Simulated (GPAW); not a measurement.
# BAs (F-43m) in GPAW: a series of runs, part 2 of 2

GPAW 26.7.0. The steps go on from the part before.

## Step 5: Band structure, optB88-vdW, spin-orbit coupling, no magnetisation

Input file run.py:

```python
import numpy as np
import spglib
from ase import Atoms
from ase.dft.bandgap import bandgap
from ase.io import read, write
from gpaw import GPAW, PW
from gpaw.spinorbit import soc_eigenstates

atoms = read('BAs.cif')
cell, positions, numbers = spglib.find_primitive(
    (atoms.cell[:], atoms.get_scaled_positions(), atoms.numbers), symprec=1e-4)
atoms = Atoms(numbers, cell=cell, scaled_positions=positions, pbc=True)

calc = GPAW(mode=PW(800),
            xc={'name': 'optB88-vdW', 'backend': 'libvdwxc'},
            kpts={'size': (8, 8, 8), 'gamma': True},
            occupations={'name': 'fermi-dirac', 'width': 0.05},
            nbands=11,
            convergence={'density': 1e-05, 'energy': 1e-05},
            maxiter=150,
            legacy_gpaw=True,
            txt='gpaw.txt')
atoms.calc = calc
energy = atoms.get_potential_energy()
forces = atoms.get_forces()
calc.write('gs.gpw')
write('result.traj', atoms)
print(f'Energy: {energy:.6f} eV')
print('Forces (eV/A):')
print(forces.round(4))
print('Fermi level:', round(calc.get_fermi_level(), 4), 'eV')
print(f'Gap: {bandgap(calc)[0]:.4f} eV, direct: {bandgap(calc, direct=True)[0]:.4f} eV')

path = atoms.cell.bandpath('GXWKGLUWLK,UX', npoints=80, eps=1e-4)
bs_calc = calc.fixed_density(kpts=path, symmetry='off', nbands=19,
                             convergence={'bands': 'CBM+6.0', 'eigenstates': 1e-6}, txt='bands.txt')
bs = bs_calc.band_structure()
bs.write('bs.json')
print(f'Gap on the path: {bandgap(bs_calc)[0]:.4f} eV')

soc = soc_eigenstates(bs_calc, theta=90, phi=45)
np.savetxt('soc_bands.dat', soc.eigenvalues(), fmt='%.4f')
mesh = soc_eigenstates('gs.gpw', theta=90, phi=45)
np.savetxt('soc_mesh.dat', mesh.eigenvalues(), fmt='%.4f')
print('Fermi level with spin-orbit coupling:', round(mesh.fermi_level, 4), 'eV')
```

Input file BAs.cif:

```cif
data_BAs
_cell_length_a 4.77700000
_cell_length_b 4.77700000
_cell_length_c 4.77700000
_cell_angle_alpha 90.00000000
_cell_angle_beta 90.00000000
_cell_angle_gamma 90.00000000
_space_group_name_H-M_alt 'F-43m'
_space_group_name_Hall 'F -4 2 3'
_space_group_IT_number 216
loop_
_space_group_symop_operation_xyz
'x,y,z'
'y,-x,-z'
'-x,-y,z'
'-y,x,-z'
'x,-y,-z'
'y,x,z'
'-x,y,-z'
'-y,-x,z'
'z,x,y'
'-z,y,-x'
'z,-x,-y'
'-z,-y,x'
'-z,x,-y'
'z,y,x'
'-z,-x,y'
'z,-y,-x'
'y,z,x'
'-x,-z,y'
'-y,z,-x'
'x,-z,-y'
'-y,-z,x'
'x,z,y'
'y,-z,-x'
'-x,z,-y'
'x,y+1/2,z+1/2'
'y,-x+1/2,-z+1/2'
'-x,-y+1/2,z+1/2'
'-y,x+1/2,-z+1/2'
'x,-y+1/2,-z+1/2'
'y,x+1/2,z+1/2'
'-x,y+1/2,-z+1/2'
'-y,-x+1/2,z+1/2'
'z,x+1/2,y+1/2'
'-z,y+1/2,-x+1/2'
'z,-x+1/2,-y+1/2'
'-z,-y+1/2,x+1/2'
'-z,x+1/2,-y+1/2'
'z,y+1/2,x+1/2'
'-z,-x+1/2,y+1/2'
'z,-y+1/2,-x+1/2'
'y,z+1/2,x+1/2'
'-x,-z+1/2,y+1/2'
'-y,z+1/2,-x+1/2'
'x,-z+1/2,-y+1/2'
'-y,-z+1/2,x+1/2'
'x,z+1/2,y+1/2'
'y,-z+1/2,-x+1/2'
'-x,z+1/2,-y+1/2'
'x+1/2,y,z+1/2'
'y+1/2,-x,-z+1/2'
'-x+1/2,-y,z+1/2'
'-y+1/2,x,-z+1/2'
'x+1/2,-y,-z+1/2'
'y+1/2,x,z+1/2'
'-x+1/2,y,-z+1/2'
'-y+1/2,-x,z+1/2'
'z+1/2,x,y+1/2'
'-z+1/2,y,-x+1/2'
'z+1/2,-x,-y+1/2'
'-z+1/2,-y,x+1/2'
'-z+1/2,x,-y+1/2'
'z+1/2,y,x+1/2'
'-z+1/2,-x,y+1/2'
'z+1/2,-y,-x+1/2'
'y+1/2,z,x+1/2'
'-x+1/2,-z,y+1/2'
'-y+1/2,z,-x+1/2'
'x+1/2,-z,-y+1/2'
'-y+1/2,-z,x+1/2'
'x+1/2,z,y+1/2'
'y+1/2,-z,-x+1/2'
'-x+1/2,z,-y+1/2'
'x+1/2,y+1/2,z'
'y+1/2,-x+1/2,-z'
'-x+1/2,-y+1/2,z'
'-y+1/2,x+1/2,-z'
'x+1/2,-y+1/2,-z'
'y+1/2,x+1/2,z'
'-x+1/2,y+1/2,-z'
'-y+1/2,-x+1/2,z'
'z+1/2,x+1/2,y'
'-z+1/2,y+1/2,-x'
'z+1/2,-x+1/2,-y'
'-z+1/2,-y+1/2,x'
'-z+1/2,x+1/2,-y'
'z+1/2,y+1/2,x'
'-z+1/2,-x+1/2,y'
'z+1/2,-y+1/2,-x'
'y+1/2,z+1/2,x'
'-x+1/2,-z+1/2,y'
'-y+1/2,z+1/2,-x'
'x+1/2,-z+1/2,-y'
'-y+1/2,-z+1/2,x'
'x+1/2,z+1/2,y'
'y+1/2,-z+1/2,-x'
'-x+1/2,z+1/2,-y'
loop_
_atom_site_label
_atom_site_type_symbol
_atom_site_symmetry_multiplicity
_atom_site_Wyckoff_symbol
_atom_site_fract_x
_atom_site_fract_y
_atom_site_fract_z
_atom_site_occupancy
As1 As 4 c 0.2500000000 0.2500000000 0.2500000000 1
B1 B 4 a 0.0000000000 0.0000000000 0.0000000000 1
```

The run is started by

```console
> OMP_NUM_THREADS=1 python run.py
```

It converged, with:

| Property | Result |
| --- | --- |
| Free energy | -36.3051 eV |
| Band gap on the k mesh | 1.22 eV, indirect (least direct gap 3.12 eV) |
| Band gap along the path | 1.21 eV, indirect (least direct gap 3.12 eV) |

Levels at the corners of the path, in eV from the valence-band top:
| point | band 4 | band 5 | band 6 | band 7 | band 8 | band 9 | band 10 | band 11 | band 12 | band 13 |
| --- | --- | --- | --- | --- | --- | --- | --- | --- | --- | --- |
| Γ | -0.22 | 0.00 | 0.00 | 0.00 | 0.00 | 3.12 | 3.12 | 3.34 | 3.34 | 3.34 |
| X | -8.52 | -4.17 | -4.17 | -4.03 | -4.03 | 1.47 | 1.47 | 1.48 | 1.48 | 11.19 |
| W | -8.02 | -5.57 | -5.42 | -5.20 | -5.18 | 5.27 | 5.28 | 5.93 | 5.94 | 6.77 |
| K | -8.11 | -6.00 | -5.90 | -3.51 | -3.51 | 2.07 | 2.08 | 5.54 | 5.58 | 9.16 |
| Γ | -0.22 | 0.00 | 0.00 | 0.00 | 0.00 | 3.12 | 3.12 | 3.34 | 3.34 | 3.34 |
| L | -8.77 | -1.95 | -1.95 | -1.79 | -1.79 | 2.69 | 2.69 | 4.74 | 4.74 | 4.83 |
| U | -8.11 | -6.00 | -5.90 | -3.51 | -3.51 | 2.07 | 2.08 | 5.54 | 5.58 | 9.16 |
| W | -8.02 | -5.57 | -5.42 | -5.20 | -5.18 | 5.27 | 5.28 | 5.93 | 5.94 | 6.77 |
| L | -8.77 | -1.95 | -1.95 | -1.79 | -1.79 | 2.69 | 2.69 | 4.74 | 4.74 | 4.83 |
| K | -8.11 | -6.00 | -5.90 | -3.51 | -3.51 | 2.07 | 2.08 | 5.54 | 5.58 | 9.16 |
| U | -8.11 | -6.00 | -5.90 | -3.51 | -3.51 | 2.07 | 2.08 | 5.54 | 5.58 | 9.16 |
| X | -8.52 | -4.17 | -4.17 | -4.03 | -4.03 | 1.47 | 1.47 | 1.48 | 1.48 | 11.19 |

Caveat: spin-orbit coupling was added after a scalar SCF, so levels and gaps hold it while energy, forces, pressure and moments don't; this program's spin-orbit splittings come out too wide for heavy elements; the PAW data sets were made with another functional, which shifts forces and pressure a little.

## Step 6: Equation of state, r2SCAN+D4

Input file run.py:

```python
from ase.calculators.mixing import SumCalculator
from ase.eos import EquationOfState
from ase.io import Trajectory, read
from ase.units import GPa
from dftd4.ase import DFTD4
from gpaw import GPAW, PW

atoms = read('POSCAR')

traj = Trajectory('eos.traj', 'w')
volumes, energies = [], []
for x in [0.94, 0.96, 0.98, 1.0, 1.02, 1.04, 1.06]:
    a = atoms.copy()
    a.set_cell(atoms.cell * x**(1 / 3), scale_atoms=True)
    calc = GPAW(mode=PW(800),
                xc='MGGA_X_R2SCAN+MGGA_C_R2SCAN',
                kpts={'size': (8, 8, 8), 'gamma': True},
                occupations={'name': 'fermi-dirac', 'width': 0.05},
                nbands=11,
                convergence={'density': 1e-05, 'energy': 1e-05},
                maxiter=150,
                txt=f'eos-{x:.2f}.txt')
    a.calc = SumCalculator([calc, DFTD4(method='r2scan')])
    energies.append(a.get_potential_energy())
    volumes.append(a.get_volume())
    p = -a.get_stress()[:3].mean() / GPa
    calc.write(f'eos-{x:.2f}.gpw')
    traj.write(a)
    print(f'{x:.2f} {volumes[-1]:10.4f} A^3 {energies[-1]:14.6f} eV {p:9.3f} GPa', flush=True)

v0, e0, B = EquationOfState(volumes, energies, eos='birchmurnaghan').fit()
print(f'V0 = {v0:.4f} A^3, E0 = {e0:.6f} eV, B0 = {B / GPa:.2f} GPa')
```

Input file POSCAR:

```
BAs
1.0
    0.0000000000      2.3885000000      2.3885000000
    2.3885000000      0.0000000000      2.3885000000
    2.3885000000      2.3885000000      0.0000000000
As B
1 1
Direct
    0.7500000000      0.7500000000      0.7500000000
    0.0000000000      0.0000000000      0.0000000000
```

Potentials or basis: GPAW PAW data sets (gpaw-data 1.2.1), pw.

The run is started by

```console
> OMP_NUM_THREADS=1 python run.py
```

Log:

```text
__  _  _
 | _ |_)|_||  |
 |__||  | ||/\| - 26.7.0

Input parameters:
  mode=PW(ecut=800.0),
  convergence={'density': 1e-05, 'energy': 1e-05},
  kpts=MonkhorstPack(size=(8, 8, 8), gamma=True),
  maxiter=150,
  nbands=11,
  occupations=Occupations(name='fermi-dirac', width=0.05),
  xc=XC(name='MGGA_X_R2SCAN+MGGA_C_R2SCAN')

Diagonalizing LCAO Hamiltonian
Converting LCAO to pw mode

                  As

       B

Atoms  # Å, Bohr magnetons
|   | symbol |        x |        y |        z |    initial magnetic moments |
|---|--------|----------|----------|----------|-----------------------------|
| 0 |     As | 3.509612 | 3.509612 | 3.509612 | ( 0.0000,  0.0000,  0.0000) |
| 1 |      B | 0.000000 | 0.000000 | 0.000000 | ( 0.0000,  0.0000,  0.0000) |

Unit cell  # Å
| periodic |        x |        y |        z |  lengths |    angles |
|----------|----------|----------|----------|----------|-----------|
|      yes | 0.000000 | 2.339741 | 2.339741 | 3.308894 | 60.000000 |
|      yes | 2.339741 | 0.000000 | 2.339741 | 3.308894 | 60.000000 |
|      yes | 2.339741 | 2.339741 | 0.000000 | 3.308894 | 60.000000 |

Number of symmetries: 24
Symmetry operations  # r_c * U_cc + t_c -> r_c
|    | kind |            matrix            |
|----|------|------------------------------|
|  0 |  E   |  1, 0, 0,  0, 1, 0,  0, 0, 1 |
|  1 |  σ   |  1, 0, 0,  0, 0, 1,  0, 1, 0 |
|  2 |  σ   |  1, 0,-1,  0, 1,-1,  0, 0,-1 |
|  3 |  C3  |  1, 0,-1,  0, 0,-1,  0, 1,-1 |
|  4 |  C3  |  1,-1, 0,  0,-1, 1,  0,-1, 0 |
[... 145 lines left out ...]
- Maximum integral of absolute [dens]ity change: 1e-05 electrons / valence electron
- Maximum [total energy] change in last 3 cyles: 1e-05 eV / valence electron
- Maximum integral of absolute [eigenst]ate change: 4e-08 eV^2 / valence electron
maximum number of iterations: 150

SCF iterations
|iter     | |      energy | eigst |  dens |
|---------|-|-------------|-------|-------|
|iter:   1| |  -22.171845 | -0.23 |       |
|iter:   2| |  -20.939366 | -1.69 | -0.74 |
|iter:   3| |  -20.665767 | -1.65 | -0.77 |
|iter:   4| |  -20.658332 | -2.90 | -1.49 |
|iter:   5| |  -20.658653 | -3.67 | -2.04 |
|iter:   6| |  -20.658812 | -4.28 | -2.46 |
|iter:   7| |  -20.658816 | -6.20 | -3.45 |
|iter:   8| |  -20.658818c| -6.37 | -3.87 |
|iter:   9| |  -20.658818c| -7.64c| -4.83 |
|iter:  10| |  -20.658818c| -8.53c| -5.63c|

Converged in 10 steps
Energy contributions relative to reference atoms: (reference = -62172.463167)

Energy contributions:
  Kinetic:          25.456669
  Coulomb:         -21.651128
  Zero:             -0.078458
  External:          0.000000
  Xc:              -24.385900
  Entropy:          -0.000000
  Spinorbit:         0.000000
  ----------------------------
  Free energy:     -20.658818
  Extrapolated:    -20.658818

dipole moment: (-3.063028, -3.063028, -3.063028)  # |e|*Ang

Fermi level: 9.345
Eigenvalues  # (at kpt = [0.000, 0.000, 0.000])
| band index |      eig [eV] | occ [0-2] |
|------------|---------------|-----------|
|          0 |        -8.050 |     2.000 |
|          1 |         8.702 |     2.000 |
|          2 |         8.702 |     2.000 |
|          3 |         8.702 |     2.000 |
|          4 |        12.234 |     0.000 |
|          5 |        12.234 |     0.000 |
|          6 |        12.234 |     0.000 |
|          7 |        14.735 |     0.000 |
|          8 |        19.511 |     0.000 |
|          9 |        22.524 |     0.000 |
|         10 |        22.528 |     0.000 |

Gap: 1.321 eV
Transition (v -> c):
  (s=0, k=0, n=3, [0.00, 0.00, 0.00]) -> (s=0, k=12, n=4, [0.38, 0.38, 0.00])
Direct/indirect transitions are different
Direct gap: 3.532 eV
Transition at: (s=0, k=0, n=3, [0.00, 0.00, 0.00])

Stress tensor  # eV/Ang^3
|         x |         y |         z |
|-----------|-----------|-----------|
| -0.069180 | -0.000000 | -0.000000 |
| -0.000000 | -0.069180 |  0.000000 |
| -0.000000 |  0.000000 | -0.069180 |

# Writing to eos-0.94.gpw (mode='')
```

eos-0.98.txt:

```text
SCF iterations
|iter     | |      energy | eigst |  dens |
|---------|-|-------------|-------|-------|
|iter:   1| |  -22.183584 | -0.24 |       |
|iter:   2| |  -20.946974 | -1.70 | -0.76 |
|iter:   3| |  -20.713883 | -1.69 | -0.79 |
|iter:   4| |  -20.709073 | -2.96 | -1.51 |
|iter:   5| |  -20.709557 | -3.66 | -2.05 |
[... 41 lines left out ...]
  (s=0, k=0, n=3, [0.00, 0.00, 0.00]) -> (s=0, k=12, n=4, [0.38, 0.38, 0.00])
Direct/indirect transitions are different
Direct gap: 3.480 eV
Transition at: (s=0, k=0, n=3, [0.00, 0.00, 0.00])

Stress tensor  # eV/Ang^3
|         x |         y |         z |
|-----------|-----------|-----------|
| -0.024266 | -0.000000 |  0.000000 |
| -0.000000 | -0.024266 |  0.000000 |
|  0.000000 |  0.000000 | -0.024266 |

# Writing to eos-0.98.gpw (mode='')
```

Hardware: 1 thread of Arm Neoverse V1, shared host.

What came out:

```
Equilibrium volume : 13.57 Å³/atom (rough: see the caveat)
Bulk modulus       : 146 GPa (rough)
```

Energy against volume, from the lowest point:
```
volume (Å³/atom)  energy (meV/atom)
          12.809              21.09
          13.081               8.28
          13.354               1.43
          13.626               0.00
          13.899               3.45
          14.171              11.29
          14.444              23.11
```

Caveat: the PAW data sets were made with another functional, which shifts forces and pressure a little.

## Step 7: The runs side by side

| task | level | potentials or basis | spin | band path | band points | spin axis theta (degrees) | spin axis phi (degrees) | soc after scf | gap on the mesh (eV) |
| --- | --- | --- | --- | --- | --- | --- | --- | --- | --- |
| equation of state | PW91 | PAW data sets generated in the run's folder for this functional, pw | off | - | - | - | - | - | - |
| band structure | vdW-DF-cx | GPAW PAW data sets (gpaw-data 1.2.1), pw | SOC, no magnetisation | GXWKGLUWLK,UX | 80 | 54.7 | 45 | second variation | 1.08 |
| band structure | optB88-vdW | GPAW PAW data sets (gpaw-data 1.2.1), pw | SOC, no magnetisation | GXWKGLUWLK,UX | 80 | 90 | 45 | second variation | 1.22 |
| equation of state | r2SCAN+D4 | GPAW PAW data sets (gpaw-data 1.2.1), pw | off | - | - | - | - | - | - |

Alike in all rows: cell as given; k mesh 8 × 8 × 8; cutoff (eV) 800; smearing fermi-dirac 0.05 eV.

Caveats: the PAW data sets were made with another functional, which shifts forces and pressure a little (some runs); spin-orbit coupling was added after a scalar SCF, so levels and gaps hold it while energy, forces, pressure and moments don't (some runs); this program's spin-orbit splittings come out too wide for heavy elements (some runs).

Absolute energies hang on the potentials; compare differences alone.

## Step 8: Against experiment

Step 3. A measured bulk modulus of BAs is 148 GPa (quoted in “Basic Physical Properties of Cubic Boron Arsenide”, 2019, arxiv:1911.11281); the calculated 132 GPa misses it by -10.6 %. The fit is for a static lattice scaled at fixed shape and fixed fractional positions.
